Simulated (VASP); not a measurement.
## TlS under changes of volume

One of the cells (25.841 Å³/atom); the others are scaled copies at fixed shape and fractional positions:

```xyz
4
Lattice="2.0146 1.1631 7.3519 -2.0146 1.1631 7.3519 0.0000 -2.3262 7.3519" Properties=species:S:1:pos:R:3 pbc="T T T"
Tl    0.0000    0.0000   11.0278
Tl    0.0000    0.0000    0.0000
S     0.0000    0.0000    5.8425
S     0.0000    0.0000   16.2132
```

The cell comes from a database or a generator and needn't be the stable form of this composition.

* Program: VASP 6.6.1
* Functional: PBE
* Potentials or basis: VASP PAW PBE potentials, release 64 (Tl_d, S)
* Cutoff: 520 eV
* k mesh: 8 × 8 × 8
* Occupations: fermi-dirac, width 0.05 eV
* Spin: no spin polarisation

```csv
volume (Å³/atom),energy over the lowest point (meV/atom),pressure (GPa),largest force (eV/Å)
23.814,?,?,?
24.321,18.75,3.7,0.289
24.827,8.88,2.4,0.206
25.841,0.00,0.3,0.063
26.347,0.19,-0.6,0.001
26.854,3.03,-1.3,0.055
```

Q: What does the run at 23.814 Å³/atom give?

A: Energy over the lowest point 32.86 meV/atom; pressure 5.1 GPa; largest force 0.381 eV/Å.

Worked out: A Birch-Murnaghan fit of order 3 (a polynomial in V^(-2/3)) to the other rows has its minimum at 26.06 Å³/atom with B0 = V·E''(V) = 46 GPa and B' = 5.1 at fixed shape and positions, which overstates the stiffness. It gives 32.89 meV/atom at 23.814 Å³/atom, against the run's 32.86, and -dE/dV = 5.2 GPa, against 5.1.

Energies are extrapolated to zero smearing.

Timing: 6 timed runs behind this (PBE equation of state; inputs of 4 atoms) took 4.1 to 6.2 min of wall time each (median 5.7 min), on one MPI rank of AMD EPYC 9R45 (Zen 5). Launch command: `mpirun -np 1 vasp_std > vasp.out`. The hosts were shared, so the times are rough.
